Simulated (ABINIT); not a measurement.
A run of ABINIT 10.8.3 (patched build) is set up as follows.

The input run.abi:

```
pp_dirpath "./"
pseudos "W.GGA_PBE-JTH.xml, Cr.GGA_PBE-JTH.xml, N.GGA_PBE-JTH.xml"

acell 3*1.0 Angstrom
rprim
     1.4284568561     0.8247199504     5.3295469576
    -1.4284568561     0.8247199504     5.3295469576
     0.0000000000    -1.6494399008     5.3295469576
ntypat 3
znucl 74 24 7
natom 4
typat 1 2 3 3
xred
     0.0016120000     0.0016120000     0.0016120000
     0.1679060000     0.1679060000     0.1679060000
     0.7526320000     0.7526320000     0.7526320000
     0.5830490000     0.5830490000     0.5830490000

ecut 26.0
pawecutdg 48.0
pawxcdev 0

kptopt 1
ngkpt 11 11 11
nshiftk 1
shiftk 0.0 0.0 0.0

ixc -116133

nband 24
occopt 3
tsmear 0.05 eV

nsppol 2
spinat
     0.0000000000     0.0000000000     0.0000000000
     0.0000000000     0.0000000000     5.0000000000
     0.0000000000     0.0000000000     0.0000000000
     0.0000000000     0.0000000000     0.0000000000

nstep 100
tolvrs 1.0e-9

iomode 3
prtwf 0
prtden 0
prteig 0
prtebands 0
```

Potentials or basis: JTH PAW PBE v2.0.

Run with:

```console
$ mpirun --bind-to none -np 4 abinit run.abi > log 2>&1
```

Question: What does it give for the net moment?

Answer: 1.54 μB per cell.

Question: What does it give for the band gap on the k mesh?

Answer: None (metal or under the smearing width).

Question: Estimate the largest force.

Answer: 0.245 eV/Å.

Question: Estimate the pressure.

Answer: -8.1 GPa.

Stress tensor (GPa, compression positive):
```
 -6.46   0.00   0.00
  0.00  -6.46   0.00
  0.00   0.00 -11.29
```

Caveat: the PAW data sets were made with another functional, which shifts forces and pressure a little; the moment fell far below its start of 5 μB, so a state of higher moment may lie lower in energy; a cell with one magnetic atom can't hold antiferromagnetic order, which such compounds often take. Spin-orbit coupling is left out, which matters for the levels of W.

Timing: the PBEsol single point behind this (4 atoms in its input) took 9.7 min of wall time on 4 MPI ranks of Arm Neoverse V2. The host was shared with other jobs.
